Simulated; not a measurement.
# EuZn2P2 (P-3m1): notebook

One crystal, EuZn2P2, is run at these levels: PBEsol+D4, rPW86-PBE; tasks: relaxation of cell and atoms.

Program: an electronic-structure code. These are calculated values, not measurements. Logs are shortened: lines on timing, memory, paths and dates and some standing lists are left out, and cuts for length are marked.

**1. Starting point**

Symmetry: P-3m1, No. 164, trigonal system. The conventional cell has a = 4.064 Å, b = 4.064 Å, c = 6.911 Å, α = 90.00°, β = 90.00°, γ = 120.00°. Eu (site symmetry -3m) has 6 P at 3.00 Å as nearest neighbours. Zn (site symmetry 3m) is surrounded by 4 P at 2.44 to 2.51 Å. P (site symmetry 3m) has 4 Zn at 2.44 to 2.51 Å as nearest neighbours.

The cell is a database's computed one.

**2. Relaxation of cell and atoms, PBEsol+D4, collinear spin, ferromagnetic start**

input.yaml

```yaml
crystal:
  lattice:
    - [4.0641881185, 0.0, 0.0]
    - [-2.0320940593, 3.5196901564, 0.0]
    - [0.0, 0.0, 6.91072704]
  atoms:
    - { symbol: Eu, position: [0.0, 0.0, 0.0], spin: 7.0 }
    - { symbol: Zn, position: [0.3333333333, 0.6666666667, 0.63405857] }
    - { symbol: Zn, position: [0.6666666667, 0.3333333333, 0.36594143] }
    - { symbol: P, position: [0.3333333333, 0.6666666667, 0.27023382] }
    - { symbol: P, position: [0.6666666667, 0.3333333333, 0.72976618] }
hamiltonian:
  xc: pbesol
  pseudopotentials: { kind: paw }
  dispersion: d4
magnetization:
  spin_polarized: true
kpoints:
  mp_grid: { grid: [8, 8, 4] }
scf:
  occupations: { method: fermi_dirac, width: 0.05 }
output:
  forces: true
  stress: true
relax:
  f_tol: 0.01
  max_steps: 40
  cell: { stress_tol: 0.05 }
```

Potentials or basis: built-in PAW.

Command:

```bash
$ dft run input.yaml --threads 2 --pin off --max-ram 5120MiB --backend cpu --events-out ev --progress --plain --runs-dir out
```

The log of the run:

```text
Warning: RAYON_NUM_THREADS=2 ignored (pool sized by the plan → 2); use --threads N
Engine: dft, aarch64-unknown-linux-gnu
Pseudopotentials: kind: paw
Pseudopotential: Eu, paw, valence charge 17, recommended cutoff 420 eV (normal), Eu.paw
Pseudopotential: Zn, paw, valence charge 12, recommended cutoff 420 eV (normal), Zn.paw
Pseudopotential: P, paw, valence charge 5, recommended cutoff 420 eV (normal), P.paw
Functional definition: PBEsol
  exchange = pbesol_x
  correlation = pbesol_c
Crystal: 5 atoms, lattice volume = 98.856 Å³
Basis set: ecut = 420 eV, 1955 PW (Γ), exchange–correlation on 60×60×96 points (8 copies of the dense FFT grid, shifted against one another)
Bands: 35, of which v1, the nominal top of the filled ones, is band 26 counted from 1 (25 counted from 0)
Symmetry: 12 space group operations
Space group: P-3m1 (ITA 164), of the structure as read, at distance tolerance 4.6e-5 Å
Magnetic group: BNS 164.85 (UNI 1315), of the structure as read, at distance tolerance 4.6e-5 Å
k-points: 35 of 256
Non-local potential: Eu, projectors of the file, l = 0: 3, l = 1: 2, l = 2: 2, l = 3: 3
Non-local potential: Zn, projectors of the file, l = 0: 2, l = 1: 2, l = 2: 3, l = 3: 1
Non-local potential: P, projectors of the file, l = 0: 2, l = 1: 2, l = 2: 2
PAW form: soft (Blöchl's): semilocal exchange-correlation on the pseudo side does not see the compensation charge
PAW frozen core: Eu, regenerated for the run's functional, and the local potential with it (the file was generated under x = pbe(κ = 0.804, μ = 0.2195149727645171), c = pbe(β = 0.06672455060314922))
PAW frozen core: Zn, regenerated for the run's functional, and the local potential with it (the file was generated under x = pbe(κ = 0.804, μ = 0.2195149727645171), c = pbe(β = 0.06672455060314922))
PAW frozen core: P, regenerated for the run's functional, and the local potential with it (the file was generated under x = pbe(κ = 0.804, μ = 0.2195149727645171), c = pbe(β = 0.06672455060314922))
PAW one-centre angular grid: Eu, 590 points (default); XC on 64 Gauss nodes
PAW one-centre angular grid: Zn, 590 points (default); XC on 64 Gauss nodes
PAW one-centre angular grid: P, 110 points (default); XC on 64 Gauss nodes
Initial density: superposition of atomic densities (chi_scale 0.1, normalization cell)
Starting moments: Σ|m| = 7 μB on 1 of 5 sites
Initial wavefunctions: pseudopotential atomic-orbital guess
Functional: x = pbesol(κ = 0.804, μ = 0.12345679012345678), c = pbesol(β = 0.046)
SCF iter   1: F=—  HF=-16711.571033 eV  |F-HF|=—  |Δ(HF+E_count)|=         —  Δρ=3.67e-2 (↑3.67e-2 ↓2.94e-2)  dr2=6.04e0  dr2_m=3.39e-1  M=6.945 μB ∫|m|=7.060 μB  β_m=0.30  ethr=3.10e-3  ⟨swp⟩=7.3  Hψ=11767  notcnv=0
Mixer restart at iter 1: flushing history
preconditioner: auto → Kerker (q_TF=auto, 2.443 Å⁻¹)  [metal: Δε(μ)=0.046 eV  Ē_g=9.799 eV  σ=0.050 eV  W_gap=0.22  n_scr=22 (ndim 8)  ℏωp=26.1 eV  f_vac=0.000  D(μ)=3.78/eV (n_scr^D=34)]
spin=Collinear: Kerker preconditioning applied to the charge; magnetization (m = ρ↑ − ρ↓) channel mixes plain (no charge-response kernel on spin).
SCF iter   2: F=—  HF=-16711.105763 eV  |F-HF|=—  |Δ(HF+E_count)|=   4.65e-1  Δρ=2.18e-2 (↑2.18e-2 ↓1.72e-2)  dr2=2.57e0  dr2_m=1.46e-1  M=6.934 μB ∫|m|=7.051 μB  β_m=0.43  ethr=3.10e-3  ⟨swp⟩=2.8  Hψ=5273  notcnv=0  defer=90
SCF iter   3: F=—  HF=-16710.990310 eV  |F-HF|=—  |Δ(HF+E_count)|=   1.15e-1  Δρ=1.31e-2 (↑1.31e-2 ↓9.21e-3)  dr2=1.05e0  dr2_m=3.85e-2  M=6.959 μB ∫|m|=7.092 μB  β_m=0.48  ethr=3.10e-3  ⟨swp⟩=3.3  Hψ=4177  notcnv=0  defer=93
SCF iter   4: F=—  HF=-16711.023212 eV  |F-HF|=—  |Δ(HF+E_count)|=   3.29e-2  Δρ=5.52e-3 (↑5.52e-3 ↓3.12e-3)  dr2=1.55e-1  dr2_m=3.69e-3  M=6.989 μB ∫|m|=7.130 μB  β_m=0.72  ethr=2.06e-3  ⟨swp⟩=3.8  Hψ=5041  notcnv=0  defer=100
SCF iter   5: F=—  HF=-16711.063890 eV  |F-HF|=—  |Δ(HF+E_count)|=   4.07e-2  Δρ=3.06e-3 (↑3.06e-3 ↓1.67e-3)  dr2=1.79e-2  dr2_m=2.64e-3  M=6.994 μB ∫|m|=7.128 μB  β_m=0.66  ethr=3.03e-4  ⟨swp⟩=3.9  Hψ=6053  notcnv=0  defer=141
SCF iter   6: F=—  HF=-16711.050503 eV  |F-HF|=—  |Δ(HF+E_count)|=   1.34e-2  Δρ=9.40e-4 (↑9.40e-4 ↓8.85e-4)  dr2=6.88e-3  dr2_m=3.60e-5  M=6.995 μB ∫|m|=7.128 μB  β_m=0.83  ethr=3.51e-5  ⟨swp⟩=2.9  Hψ=4491  notcnv=0  defer=145
SCF iter   7: F=—  HF=-16711.049841 eV  |F-HF|=—  |Δ(HF+E_count)|=   6.62e-4  Δρ=1.17e-3 (↑1.17e-3 ↓6.18e-4)  dr2=1.87e-3  dr2_m=1.74e-4  M=6.994 μB ∫|m|=7.121 μB  β_m=0.91  ethr=1.35e-5  ⟨swp⟩=2.4  Hψ=4637  notcnv=0  defer=145
SCF iter   8: F=—  HF=-16711.050407 eV  |F-HF|=—  |Δ(HF+E_count)|=   5.66e-4  Δρ=3.10e-4 (↑3.10e-4 ↓1.66e-4)  dr2=2.54e-4  dr2_m=1.62e-5  M=6.993 μB ∫|m|=7.120 μB  β_m=0.96  ethr=3.66e-6  ⟨swp⟩=2.0  Hψ=4554  notcnv=0  defer=145
SCF iter   9: F=—  HF=-16711.050504 eV  |F-HF|=—  |Δ(HF+E_count)|=   9.75e-5  Δρ=1.67e-4 (↑1.67e-4 ↓6.63e-5)  dr2=5.91e-5  dr2_m=4.92e-6  M=6.993 μB ∫|m|=7.119 μB  β_m=0.98  ethr=4.99e-7  ⟨swp⟩=2.0  Hψ=4277  notcnv=0  defer=145
SCF iter  10: F=—  HF=-16711.053269 eV  |F-HF|=—  |Δ(HF+E_count)|=   2.76e-3  Δρ=3.94e-5 (↑3.94e-5 ↓2.98e-5)  dr2=4.50e-6  dr2_m=6.24e-8  M=6.993 μB ∫|m|=7.120 μB  β_m=0.99  ethr=1.16e-7  ⟨swp⟩=2.0  Hψ=4296  notcnv=0  defer=145
[... 80 lines left out ...]
SCF iter   4: F=—  HF=-16711.171041 eV  |F-HF|=—  |Δ(HF+E_count)|=   1.13e-6  Δρ=7.79e-6 (↑7.79e-6 ↓4.63e-6)  dr2=4.80e-8  dr2_m=1.79e-8  M=6.985 μB ∫|m|=7.107 μB  β_m=0.72  ethr=6.52e-10  ⟨swp⟩=2.0  Hψ=4242  notcnv=0
SCF iter   5: F=—  HF=-16711.171041 eV  |F-HF|=—  |Δ(HF+E_count)|=   1.36e-7  Δρ=2.22e-6 (↑2.22e-6 ↓2.16e-6)  dr2=9.00e-9  dr2_m=2.07e-10  M=6.985 μB ∫|m|=7.107 μB  β_m=0.66  ethr=9.42e-11  ⟨swp⟩=2.2  Hψ=4186  notcnv=0
SCF iter   6: F=—  HF=-16711.171041 eV  |F-HF|=—  |Δ(HF+E_count)|=   1.44e-8  Δρ=2.28e-6 (↑2.28e-6 ↓9.84e-7)  dr2=6.91e-9  dr2_m=7.69e-10  M=6.985 μB ∫|m|=7.107 μB  β_m=0.83  ethr=1.76e-11  ⟨swp⟩=2.0  Hψ=4150  notcnv=0
SCF iter   7: F=—  HF=-16711.171041 eV  |F-HF|=—  |Δ(HF+E_count)|=   1.78e-8  Δρ=2.22e-6 (↑2.22e-6 ↓3.85e-7)  dr2=6.96e-9  dr2_m=8.57e-10  M=6.985 μB ∫|m|=7.107 μB  β_m=0.92  ethr=1.35e-11  ⟨swp⟩=2.0  Hψ=4216  notcnv=0
SCF iter   8: F=—  HF=-16711.171041 eV  |F-HF|=—  |Δ(HF+E_count)|=   5.24e-9  Δρ=2.20e-7 (↑2.20e-7 ↓1.94e-7)  dr2=1.63e-10  dr2_m=6.76e-12  M=6.985 μB ∫|m|=7.107 μB  β_m=0.91  ethr=1.35e-11  ⟨swp⟩=2.0  Hψ=4259  notcnv=0
SCF iter   9: F=—  HF=-16711.171041 eV  |F-HF|=—  |Δ(HF+E_count)|=   1.24e-9  Δρ=1.06e-7 (↑1.06e-7 ↓6.01e-8)  dr2=4.21e-11  dr2_m=1.58e-12  M=6.985 μB ∫|m|=7.107 μB  β_m=0.96  ethr=1.00e-12  ⟨swp⟩=2.3  Hψ=4284  notcnv=0
SCF iter  10: F=—  HF=-16711.171041 eV  |F-HF|=—  |Δ(HF+E_count)|=  3.64e-12  Δρ=8.14e-8 (↑8.14e-8 ↓1.16e-8)  dr2=8.56e-12  dr2_m=1.34e-12  M=6.985 μB ∫|m|=7.107 μB  β_m=0.98  ethr=1.00e-12  ⟨swp⟩=1.0  Hψ=2450  notcnv=0
SCF iter  11: F=-16711.171041 eV  HF=-16711.171041 eV  |F-HF|=7.28e-12  |Δ(HF+E_count)|=  1.09e-11  Δρ=4.20e-8 (↑4.20e-8 ↓4.65e-9)  dr2=1.99e-12  dr2_m=3.48e-13  M=6.985 μB ∫|m|=7.107 μB  ethr=1.00e-12  ⟨swp⟩=3.4  Hψ=8371  notcnv=0
SCF 6 converged in 11 iterations: F = -16711.171041 eV  dr2 = 1.99e-12
relax step   6: F+E_penalty+E_count = -16711.17104138 eV  Δ(F+E_penalty+E_count) = +3.048e-3 eV  max|allowed force component| = 3.144e-3 eV/Å  Δτ_max = 0.0000 Å  P = -0.019 GPa  Ω = 92.012 Å³  stress off target by 4.06e-2 GPa  SCF on the basis re-selected at this cell (its energy is not comparable with the rows above)  (11 SCF iters)
basis re-selected at this cell: Δ(F+E_penalty+E_count) = +3.048e-3 eV, ΔP = -0.014 GPa vs the last step (what re-selecting the basis moved, of the pressure what is left beyond the Pulay correction that the steps carried, after the strain that the cell walked since its last selection, with what the two solves' SCF thresholds leave and, on support functions, any second-order correction that the steps lacked; it is no measure of the basis error at this ecutwfc). The dense FFT grid was sized anew with the basis: this SCF ran on 27×27×45 points, the steps before it on 30×30×48, so part of this shift can come from that change (see relax.cell in the input reference). This SCF's stress stands 4.06e-2 GPa from its target on what of the cell is left free (relax.cell.stress_tol is 5.00e-2 GPa) and its largest allowed force component is 3.14e-3 eV/Å (relax.f_tol is 1.00e-2 eV/Å): within both
SCF converged after 11 iterations
Magnetization: 6.9854 μB (28.9927 up, 22.0073 down)
Absolute magnetization: 7.1115 μB (∫|ρ↑−ρ↓|, with the PAW one-centre terms)
Spin contamination: 0.0256 ħ² per cell (⟨S²⟩ above its minimum at these occupations)
Per-site moments (μB) at R_I (Å): [(6.6558390779254815, 1.1964874380194936), (0.006595400019923096, 0.9896178376817885), (0.006595400019923134, 0.9896178376817885), (-0.01910734807075797, 0.9896178376817885), (-0.0191073480707579, 0.9896178376817885)]
Free energy (F): -16711.171041 eV
Harris-Foulkes:  -16711.171041 eV  (|F-HF|=7.28e-12)
Internal energy: -16711.155441 eV  (E = F + TS)
E sigma→0 (E₀):  -16711.163241 eV
Entropy (-TS):   -0.015600 eV (-3.120 meV/atom)
Fermi energy:    11.272838 eV
--- Per-component energies (eV) ---
  E_band       = 133.349344
  E_kinetic    = 765.666676
  E_local      = -5445.876099  (includes V_loc(G=0)·N_el)
  E_nonlocal   = 1760.022583
  E_hartree    = 2254.096404
  E_xc         = -576.539254
  E_vxc        = -438.181889  (∫ρ·V_xc dr)
  E_paw        = -10967.757458  (= ΣΔE_a)
  E_vpaw       = -1016.473988  (= ΣTr[D̂ρ^β])
  E_aug_tail   = -0.000684  (compensation charges beyond the density's cutoff)
  E_ewald      = -4501.995071
  E_disp       = -1.046271  (pairwise vdW)
  E_core_change = 2.273733  (= ΣΔE_core)
  E_smearing   = -0.015600  (= −TS)
  E_closure    = 0.000000  (closes the sum)
  Σ components = -16711.171041   (vs F -16711.171041, Δ=0.00e0)
--- Forces (eV/Å), atoms counted from 1 ---
  atom   1  Eu    -0.00000000     0.00000000     0.00000000
  atom   2  Zn    -0.00000000    -0.00000000    -0.00314430
  atom   3  Zn    -0.00000000     0.00000000     0.00314430
  atom   4  P     -0.00000000    -0.00000000    -0.00030797
  atom   5  P      0.00000000     0.00000000     0.00030797
  max |Σ_I F_I| component: 1.30e-16 eV/Å
--- Stress (GPa, compression-positive) ---
       -0.008763       0.000000      -0.000000
        0.000000      -0.008763       0.000000
       -0.000000       0.000000      -0.040625
  P = ⅓ Tr σ = -0.0194 GPa (-0.194 kbar)
--- Relaxed structure (5 steps of the walk, 5 accepted, 1 SCFs on fresh bases) ---
  F+E_penalty+E_count = -16711.17104138 eV   max|allowed force component| = 3.144e-3 eV/Å   (the final SCF, on the basis selected at the relaxed cell)
  cell:  # Å, volume = 92.0116 Å³
    - [3.9932910616224495, 2.836400433665842e-11, 1.074729530656729e-18]
    - [-1.9966455308357887, 3.45829150405619, 2.9362156824184105e-18]
    - [1.82746521849462e-18, 6.820193045209953e-18, 6.66269504765359]
  atoms:
    - { symbol: Eu, position: [-1.0905003304157268e-34, -2.6983176405528015e-34, -4.2673222254203937e-19] }
    - { symbol: Zn, position: [0.3333333333333333, 0.6666666666666666, 0.6362617279936932] }
    - { symbol: Zn, position: [0.6666666666666666, 0.3333333333333333, 0.3637382720063069] }
    - { symbol: P, position: [0.3333333333333333, 0.6666666666666666, 0.2641693519944263] }
    - { symbol: P, position: [0.6666666666666666, 0.3333333333333333, 0.7358306480055739] }
```

Wall time 58 s (2 threads of Arm Neoverse V1, shared host); peak memory 0.54 GiB.

What came out:

| Property | Result |
| --- | --- |
| Free energy | -16711.1710 eV |
| Relaxed volume | 18.40 Å³/atom |
| Relaxed cell | a = 3.993 Å, b = 3.993 Å, c = 6.663 Å, α = 90.00°, β = 90.00°, γ = 120.00° |
| Space group after relaxing (to 0.05 Å) | P-3m1 (No. 164) |
| Energy gained by relaxing | 23.6 meV/atom |
| Ionic steps | 6 |
| Pressure after relaxing | 0.0 GPa |
| Largest force after relaxing | 0.003 eV/Å |
| Net moment | 6.99 μB per cell |
| Absolute moment | 7.11 μB per cell |
| Site moments | Eu +6.66; Zn +0.01; P -0.02 μB |

Forces on the atoms (eV/Å):
```
Eu   0.000  0.000  0.000
Zn   0.000  0.000 -0.003
Zn   0.000  0.000  0.003
P    0.000  0.000  0.000
P    0.000  0.000  0.000
```

Step by step:
```tsv
step	energy change (eV)	largest force (eV/Å)	volume (Å³)
1	0.0000	0.1383	98.86
2	-0.1021	0.3695	91.08
3	-0.1204	0.0387	92.11
4	-0.1208	0.0145	92.03
5	-0.1208	0.0034	92.01
6	-0.1178	0.0031	92.01
```

Final structure:
```
Eu Zn P
1.0
     3.99329    0.00000    0.00000
    -1.99665    3.45829    0.00000
     0.00000    0.00000    6.66270
Eu Zn P
1 2 2
Direct
  0.00000 0.00000 0.00000
  0.33333 0.66667 0.63626
  0.66667 0.33333 0.36374
  0.33333 0.66667 0.26417
  0.66667 0.33333 0.73583
```

Caveat: the plane-wave basis is chosen anew once the cell has moved, so the energies of steps on either side of that aren't comparable; spin-orbit coupling is left out, which moves the levels of the heavy elements; a cell with one magnetic atom can't hold antiferromagnetic order, which such compounds often take; without U or exact exchange the f levels are misplaced, which can close gaps and shift moments and volumes; the PAW data sets come from PBE, with cores solved anew for the run's functional, which leaves a small shift of forces and pressure.

**3. Relaxation of cell and atoms, rPW86-PBE, collinear spin, ferromagnetic start**

Edit input.yaml of step 2 so:

```diff
@@ -12,5 +12,4 @@
 hamiltonian:
-  xc: pbesol
+  xc: { exchange: rpw86, correlation: pbe }
   pseudopotentials: { kind: paw }
-  dispersion: d4
 magnetization:
```

Potentials or basis: built-in PAW.

Command:

```bash
$ dft run input.yaml --threads 2 --pin off --max-ram 5120MiB --backend cpu --events-out ev --progress --plain --runs-dir out
```

Run time: 62 s. Hardware: 2 threads of Arm Neoverse V1, shared host; peak memory 0.55 GiB.

It converged, with:

```
Free energy                            : -17066.7838 eV
Relaxed volume                         : 20.89 Å³/atom
Relaxed cell                           : a = 4.159 Å, b = 4.159 Å, c = 6.973 Å, α = 90.00°, β = 90.00°, γ = 120.00°
Space group after relaxing (to 0.05 Å) : P-3m1 (No. 164)
Energy gained by relaxing              : 14.3 meV/atom
Ionic steps                            : 6
Pressure after relaxing                : 0.0 GPa
Net moment                             : 6.97 μB per cell
Absolute moment                        : 7.09 μB per cell
Site moments                           : Eu +6.74; Zn +0.00; P -0.02 μB
```

Step by step:
```
step  energy change (eV)  largest force (eV/Å)  volume (Å³)
   1              0.0000                0.2446        98.86
   2             -0.0592                0.2386       103.63
   3             -0.0685                0.0410       104.29
   4             -0.0688                0.0212       104.44
   5             -0.0690                0.0012       104.46
   6             -0.0715                0.0005       104.46
```

Final structure:
```yaml
crystal:
  lattice:
    - [4.15921, 0.00000, 0.00000]
    - [-2.07961, 3.60198, 0.00000]
    - [0.00000, 0.00000, 6.97266]
  atoms:
    - { symbol: Eu, position: [0.00000, 0.00000, 0.00000] }
    - { symbol: Zn, position: [0.33333, 0.66667, 0.63589] }
    - { symbol: Zn, position: [0.66667, 0.33333, 0.36411] }
    - { symbol: P, position: [0.33333, 0.66667, 0.26787] }
    - { symbol: P, position: [0.66667, 0.33333, 0.73213] }
```

Caveat: the plane-wave basis is chosen anew once the cell has moved, so the energies of steps on either side of that aren't comparable; spin-orbit coupling is left out, which moves the levels of the heavy elements; a cell with one magnetic atom can't hold antiferromagnetic order, which such compounds often take; without U or exact exchange the f levels are misplaced, which can close gaps and shift moments and volumes; the PAW data sets come from PBE, with cores solved anew for the run's functional, which leaves a small shift of forces and pressure.
